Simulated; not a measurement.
# LaAlGe (I4_1md): response to moved atoms and strain, part 2 of 2

How does LaAlGe (I4_1md) push back when it is distorted? Each run changes the relaxed cell in one way.

DFT PBE, scalar-relativistic, plane waves, PAW.

**6. All atoms moved at random (σ = 0.06 Å), cell strained at random (1 %)**

The input, input.yaml:

```yaml
crystal:
  lattice:
    - [-2.3177414879, 2.1523599004, 7.3946272726]
    - [2.0767153715, -2.229224194, 7.3462803082]
    - [2.3023791504, 2.2138618565, -7.4172644193]
  atoms:
    - { symbol: La, position: [0.7393290115, 0.7458563586, -0.0210809108] }
    - { symbol: La, position: [0.5068936429, -0.010911019, 0.5018912351] }
    - { symbol: Al, position: [0.3294832873, 0.3276699001, -0.0063219435] }
    - { symbol: Al, position: [0.0903519542, 0.5661835859, 0.4929855257] }
    - { symbol: Ge, position: [0.1760771069, 0.2001036315, 0.0478636889] }
    - { symbol: Ge, position: [0.9044649973, 0.4176975429, 0.4846624045] }
basis:
  ecutwfc: 420
  ecutrho_ratio: 4
kpoints:
  mp_grid: { grid: [10, 10, 10] }
hamiltonian:
  xc: pbe
scf:
  occupations: { method: gaussian, width: 0.05 }
output:
  forces: true
  stress: true
  eigenvalues: true
```

Launch:

```
$ dft run input.yaml --threads 4 --pin off --max-ram 8192MiB --backend cpu --events-out ev --progress --plain --runs-dir out
```

Output, cut to the lines that bear on the results:

```text
Warning: RAYON_NUM_THREADS=4 ignored (pool sized by the plan → 4); use --threads N
[...]
Pseudopotentials: kind: paw
Pseudopotential: La, paw, valence charge 11, recommended cutoff 420 eV (normal), La.paw
Pseudopotential: Al, paw, valence charge 3, recommended cutoff 420 eV (normal), Al.paw
Pseudopotential: Ge, paw, valence charge 14, recommended cutoff 420 eV (normal), Ge.paw
Functional definition: PBE
[...]
Crystal: 6 atoms, lattice volume = 140.881 Å³
Basis set: ecut = 420 eV, 2775 PW (Γ), FFT grids on a1+a3, a2+a3, −a1−a2−a3, exchange–correlation on 60×60×108 points (8 copies of the dense FFT grid, shifted against one another)
Bands: 34, of which v1, the nominal top of the filled ones, is band 28 counted from 1 (27 counted from 0)
Symmetry: 1 space group operations
Space group: P1 (ITA 1), of the structure as read, at distance tolerance 5.2e-5 Å
k-points: 504 of 1000 (time reversal used)
[...]
SCF iter   7: F=-22169.151650 eV  HF=-22169.151650 eV  |F-HF|=2.35e-8  |Δ(HF+E_count)|=   3.37e-8  Δρ=4.45e-6  dr2=6.03e-8  ethr=1.79e-10  ⟨swp⟩=11.2  Hψ=93274  notcnv=0
[...]
SCF converged after 7 iterations
Free energy (F): -22169.151650 eV
[...]
E sigma→0 (E₀):  -22169.150820 eV
Entropy (-TS):   -0.001660 eV (-0.277 meV/atom)
Fermi energy:    10.514793 eV
[...]
--- Forces (eV/Å), atoms counted from 1 ---
  atom   1  La     0.30380672     0.47192649    -0.22238195
  atom   2  La     0.11361625    -0.31704427     0.26718640
  atom   3  Al    -0.12492178    -0.45335452    -0.01284687
  atom   4  Al     1.51278257    -0.03094722     0.16348591
  atom   5  Ge    -1.79466506    -0.19366705     0.35090038
  atom   6  Ge    -0.01061437     0.52310349    -0.54632619
[...]
--- Stress (GPa, compression-positive) ---
        1.842030       0.669424       0.633680
        0.669424       0.519833       0.920435
        0.633680       0.920435       2.461552
  P = ⅓ Tr σ = 1.6078 GPa (16.078 kbar)
--- Band table (eV; the first three rows and the last of 504) ---
[...]
```

It took 53 s on 4 threads of AMD EPYC 7R43 (Zen 3), shared host; peak memory 1.8 GiB.

Result: volume 23.480 Å³/atom, pressure 1.61 GPa, no gap.

Forces on the atoms, as numbers:

```tsv
atom	x (eV/Å)	y (eV/Å)	z (eV/Å)
La1	0.304	0.472	-0.222
La2	0.114	-0.317	0.267
Al3	-0.125	-0.453	-0.013
Al4	1.513	-0.031	0.163
Ge5	-1.795	-0.194	0.351
Ge6	-0.011	0.523	-0.546
```

**7. All atoms moved at random (σ = 0.1 Å), cell strained at random (1 %)**

The input, input.yaml:

```yaml
crystal:
  lattice:
    - [-2.27231954, 2.2586946372, 7.3223838494]
    - [2.1866170657, -2.2127049335, 7.2835994541]
    - [2.2208358149, 2.1612212083, -7.3088395154]
  atoms:
    - { symbol: La, position: [0.7543228504, 0.7642158848, -0.0123511955] }
    - { symbol: La, position: [0.4777221035, -0.0173344798, 0.4736062624] }
    - { symbol: Al, position: [0.3362358212, 0.2989709321, -0.0256495707] }
    - { symbol: Al, position: [0.0695406915, 0.5559905274, 0.4928504537] }
    - { symbol: Ge, position: [0.1622215181, 0.2012745339, 0.034616553] }
    - { symbol: Ge, position: [0.9465570154, 0.4434826015, 0.536927497] }
basis:
  ecutwfc: 420
  ecutrho_ratio: 4
kpoints:
  mp_grid: { grid: [10, 10, 10] }
hamiltonian:
  xc: pbe
scf:
  occupations: { method: gaussian, width: 0.05 }
output:
  forces: true
  stress: true
  eigenvalues: true
```

Launch:

```
$ dft run input.yaml --threads 4 --pin off --max-ram 8192MiB --backend cpu --events-out ev --progress --plain --runs-dir out
```

Output, cut to the lines that bear on the results:

```text
Warning: RAYON_NUM_THREADS=4 ignored (pool sized by the plan → 4); use --threads N
[...]
[... 5 set-up lines as earlier in the session ...]
[...]
Crystal: 6 atoms, lattice volume = 142.241 Å³
Basis set: ecut = 420 eV, 2801 PW (Γ), FFT grids on a1+a3, a2+a3, −a1−a2−a3, exchange–correlation on 60×60×108 points (8 copies of the dense FFT grid, shifted against one another)
Bands: 34, of which v1, the nominal top of the filled ones, is band 28 counted from 1 (27 counted from 0)
[... 2 set-up lines as earlier in the session ...]
k-points: 504 of 1000 (time reversal used)
[...]
SCF iter   8: F=-22167.946709 eV  HF=-22167.946709 eV  |F-HF|=2.92e-8  |Δ(HF+E_count)|=   1.04e-8  Δρ=3.27e-6  dr2=1.79e-8  ethr=1.79e-10  ⟨swp⟩=14.0  Hψ=84121  notcnv=0
[...]
SCF converged after 8 iterations
Free energy (F): -22167.946709 eV
[...]
E sigma→0 (E₀):  -22167.945726 eV
Entropy (-TS):   -0.001967 eV (-0.328 meV/atom)
Fermi energy:    10.430186 eV
[...]
--- Forces (eV/Å), atoms counted from 1 ---
  atom   1  La    -0.10639215     0.32477443    -1.25035161
  atom   2  La     0.43695527     0.68773021     0.77705296
  atom   3  Al     0.22358256    -0.00066959     0.36246137
  atom   4  Al     0.39557929    -0.40099016     6.55927612
  atom   5  Ge    -0.98582419    -0.13085341    -0.33735283
  atom   6  Ge     0.03610903    -0.47998753    -6.11105677
[...]
--- Stress (GPa, compression-positive) ---
        0.736353       1.672136      -0.770515
        1.672136      -0.167576      -0.762228
       -0.770515      -0.762228      13.159373
  P = ⅓ Tr σ = 4.5761 GPa (45.761 kbar)
--- Band table (eV; the first three rows and the last of 504) ---
[...]
```

Run time: 62 s. Hardware: 4 threads of AMD EPYC 7R43 (Zen 3), shared host; peak memory 1.8 GiB.

In short: volume 23.707 Å³/atom, pressure 4.58 GPa, a metal on this mesh.

Forces on the atoms, as numbers:

```tsv
atom	x (eV/Å)	y (eV/Å)	z (eV/Å)
La1	-0.106	0.325	-1.250
La2	0.437	0.688	0.777
Al3	0.224	-0.001	0.362
Al4	0.396	-0.401	6.559
Ge5	-0.986	-0.131	-0.337
Ge6	0.036	-0.480	-6.111
```

**8. Results**

What follows sums up all 2 parts.

| change | change of free energy (meV/atom) | largest force (eV/Å) | largest change of stress (GPa) |
| --- | --- | --- | --- |
| atom 1 (La) moved 0.08 Å along x | 2.90 | 0.434 | 0.22 |
| atom 6 (Ge) moved 0.08 Å along z | 5.52 | 0.853 | 0.91 |
| strain e2 = -0.01, atoms carried along | 0.85 | 0.074 | 1.17 |
| strain e3 = +0.03, atoms carried along | 10.20 | 0.184 | 4.32 |
| all atoms moved at random (σ = 0.06 Å), cell strained at random (1 %) | 47.67 | 1.839 | 2.47 |
| all atoms moved at random (σ = 0.1 Å), cell strained at random (1 %) | 248.50 | 6.583 | 13.17 |

Moving atom 1 by 0.08 Å meets a restoring force of 0.434 eV/Å along the move, a force constant of about 5.4 eV/Å². Moving atom 6 by 0.08 Å meets a restoring force of 0.852 eV/Å along the move, a force constant of about 10.6 eV/Å². The strain e2 = -0.01 changes that stress component by +1.17 GPa (compression positive), a ratio of 117 GPa; that is a secant over a finite strain with the atoms carried along, not the elastic constant. The strain e3 = +0.03 changes that stress component by -4.32 GPa (compression positive), a ratio of 144 GPa; that is a secant over a finite strain with the atoms carried along, not the elastic constant. No change lowers the energy by more than 0.5 meV/atom; other distortions weren't tried.
